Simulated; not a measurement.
# SnP: a relaxation

Wanted: a converged relaxation for SnP, and a check of what comes out. The structure is shown as the input types it.

Program: an electronic-structure code. Level of theory: DFT, LDA, PAW with the program's default frozen-core files, scalar-relativistic; relaxation of cell and atoms. These are calculated values, not measurements.

**1. The starting structure**

The structure is cubic, space group Fm-3m (No. 225). The conventional cell has a = 5.559 Å, b = 5.559 Å, c = 5.559 Å, α = 90.00°, β = 90.00°, γ = 90.00°. Sn (site symmetry m-3m) has 6 P at 2.78 Å as nearest neighbours. Around P (site symmetry m-3m) lie 6 Sn at 2.78 Å.

As a file:

```
Sn P
1.0
     0.00000    2.77934    2.77934
     2.77934    0.00000    2.77934
     2.77934    2.77934    0.00000
Sn P
1 1
Direct
  0.50000 0.50000 0.50000
  0.00000 0.00000 0.00000
```

**2. Input and run**

input.yaml reads:

```yaml
crystal:
  lattice:
    - [0.0, 2.7793363473, 2.7793363473]
    - [2.7793363473, 0.0, 2.7793363473]
    - [2.7793363473, 2.7793363473, 0.0]
  atoms:
    - { symbol: Sn, position: [0.5, 0.5, 0.5] }
    - { symbol: P, position: [0.0, 0.0, 0.0] }
kpoints:
  mp_grid: { grid: [12, 12, 12] }
scf:
  occupations: { method: fermi_dirac, width: 0.08 }
  convergence: { dr2_threshold: -1.0e-06 }
  max_iter: 80
hamiltonian:
  xc: lda
  pseudopotentials: { kind: paw }
relax:
  f_tol: 0.002
  max_steps: 80
  cell: {}
output:
  forces: true
  stress: true
```

Started as:

```bash
dft run input.yaml --threads 1 --pin off --max-ram 3072MiB --backend cpu --events-out ev --progress --plain --runs-dir out
```

Standard output:

```text
Error: invalid value for `scf.convergence.dr2_threshold`: must be finite and > 0; got -0.000001 eV
```

Wall time 0.02 s (1 thread of Arm Neoverse V2, shared host); peak memory 0.031 GiB.

**3. Diagnosis**

The program refused the input before any cycle. The line that matters: «invalid value for `scf.convergence.dr2_threshold`: must be finite and > 0; got -0.000001 eV»

In the input, scf.convergence.dr2_threshold is -1.0e-06. The number typed is not permitted for that setting.

What to do: delete scf.convergence.dr2_threshold (the default then holds).

**4. Again, with the input mended**

Other changes include scf.max_iter.

Changes to input.yaml since step 2:

```diff
@@ -12,4 +12,2 @@
   occupations: { method: fermi_dirac, width: 0.08 }
-  convergence: { dr2_threshold: -1.0e-06 }
-  max_iter: 80
 hamiltonian:
```

Started as:

```bash
dft run input.yaml --threads 1 --pin off --max-ram 3072MiB --backend cpu --events-out ev --progress --plain --runs-dir out
```

Excerpt of the output:

```text
[...]
Basis set: ecut = 420 eV, 869 PW (Γ)
[...]
k-points: 72 of 1728
[...]
SCF iter   1: F=—  HF=-6605.625281 eV  |F-HF|=—  |Δ(HF+E_count)|=         —  Δρ=7.08e-3  dr2=1.90e-2  ethr=1.77e-3  ⟨swp⟩=6.0  Hψ=6202  notcnv=0
preconditioner: auto → Kerker (q_TF=auto, 2.382 Å⁻¹)  [metal: Δε(μ)=0.064 eV  Ē_g=18.307 eV  σ=0.080 eV  W_gap=0.20  n_scr=14 (ndim 8)  ℏωp=24.7 eV  f_vac=0.000  D(μ)=0.43/eV (n_scr^D=0)]
SCF iter   2: F=—  HF=-6605.619167 eV  |F-HF|=—  |Δ(HF+E_count)|=   6.11e-3  Δρ=4.08e-3  dr2=6.56e-3  ethr=1.00e-4  ⟨swp⟩=1.7  Hψ=1698  notcnv=0
[...]
relax step   1: F+E_penalty+E_count = -6605.61686092 eV  Δ(F+E_penalty+E_count) = +0.000e0 eV  max|allowed force component| = 1.543e-29 eV/Å  Δτ_max = 0.0000 Å  P = -3.458 GPa  Ω = 42.939 Å³  (7 SCF iters, dr2 threshold 1.00e-7 eV, accepted)
[...]
Basis set: ecut = 420 eV, 749 PW (Γ)
[...]
relax step   2: F+E_penalty+E_count = -6605.62086342 eV  Δ(F+E_penalty+E_count) = -4.003e-3 eV  max|allowed force component| = 4.838e-29 eV/Å  Δτ_max = 0.0000 Å  P = +3.734 GPa  Ω = 39.547 Å³  energy of the carried Pulay correction = +1.008e-3 eV  (6 SCF iters
[...]
Basis set: ecut = 420 eV, 821 PW (Γ)
[...]
relax step   3: F+E_penalty+E_count = -6605.63781518 eV  Δ(F+E_penalty+E_count) = -1.695e-2 eV  max|allowed force component| = 6.377e-30 eV/Å  Δτ_max = 0.0000 Å  P = -0.271 GPa  Ω = 41.238 Å³  energy of the carried Pulay correction = +4.951e-4 eV  (5 SCF iters
[...]
relax step   4: F+E_penalty+E_count = -6605.63795877 eV  Δ(F+E_penalty+E_count) = -1.436e-4 eV  max|allowed force component| = 5.456e-30 eV/Å  Δτ_max = 0.0000 Å  P = -0.019 GPa  Ω = 41.119 Å³  energy of the carried Pulay correction = +5.306e-4 eV  (3 SCF iters
[...]
SCF iter   5: F=—  HF=-6605.637469 eV  |F-HF|=—  |Δ(HF+E_count)|=  1.87e-10  Δρ=3.93e-7  dr2=3.79e-11  ethr=2.62e-12  ⟨swp⟩=2.0  Hψ=1715  notcnv=0
SCF iter   6: F=-6605.637469 eV  HF=-6605.637469 eV  |F-HF|=1.82e-12  |Δ(HF+E_count)|=  1.82e-11  Δρ=9.40e-8  dr2=2.60e-12  ethr=1.00e-12  ⟨swp⟩=6.1  Hψ=3881  notcnv=0
[...]
relax step   5: F+E_penalty+E_count = -6605.63746872 eV  Δ(F+E_penalty+E_count) = +4.901e-4 eV  max|allowed force component| = 4.444e-30 eV/Å  Δτ_max = 0.0000 Å  P = -0.025 GPa  Ω = 41.119 Å³  stress off target by 2.49e-2 GPa  SCF on the basis re-selected at t
[...]
SCF converged after 6 iterations
Free energy (F): -6605.637469 eV
[...]
E sigma→0 (E₀):  -6605.632921 eV
[...]
Fermi energy:    10.723824 eV
[...]
  P = ⅓ Tr σ = -0.0249 GPa (-0.249 kbar)
--- Relaxed structure (4 steps of the walk, 4 accepted, 1 SCFs on fresh bases) ---
[...]
```

Wall time 8.8 s (1 thread of Arm Neoverse V2, shared host); peak memory 0.33 GiB.

**5. Summary of results**

| quantity | value |
| --- | --- |
| first try | refused |
| cause | value out of range |
| second try | converged |
| energy (zero set by the potentials) | -6605.6375 eV |
| pressure | -0.02 GPa |
| gap on the mesh | none (metal on this mesh) |
| largest force | 0.000 eV/Å |

**Reading.** The second try converges.
